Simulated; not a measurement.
Space group Cmcm (No. 63). a = 3.872 Å, b = 11.089 Å, c = 3.866 Å, α = 90.00°, β = 90.00°, γ = 90.00°
| atom | site | symmetry | x | y | z |
| --- | --- | --- | --- | --- | --- |
| Ge | 4c | m2m | 0.0000 | 0.1387 | 0.7500 |
| S | 4c | m2m | 0.0000 | 0.3506 | 0.7500 |

Equation of state of this GeS structure (not necessarily the ground state), with shape and atoms relaxed at each volume where symmetry leaves them free. Method: DFT r2SCAN, scalar-relativistic, plane waves, PAW.

Settings: cutoff 500 eV, Γ-centred mesh 8×8×8 on the computed 4-atom cell, Gaussian smearing of 0.02 eV; no spin polarisation.

```csv
V (Å³/atom),E − E(largest V) (meV/atom),P (GPa),gap on mesh (eV)
19.506,2.72,2.20,0.54
20.129,-3.31,0.95,0.64
20.752,-5.07,-0.01,0.73
21.374,-3.64,-0.69,0.81
21.997,0.00,-1.15,0.88
```

Task: Fit a third-order Birch–Murnaghan equation to E(V).

Result: V0 = 20.75 Å³/atom, B0 = 27 GPa, B0' = 9.8. B0' is unusual or poorly fixed by this range.

The cell holds layers, and where no dispersion correction was added their binding is poorly described.

This form isn't the usual stable structure of the compound.

Cost: 5 runs of about 13 core-minutes in all, on Arm Neoverse V1 (shared hosts).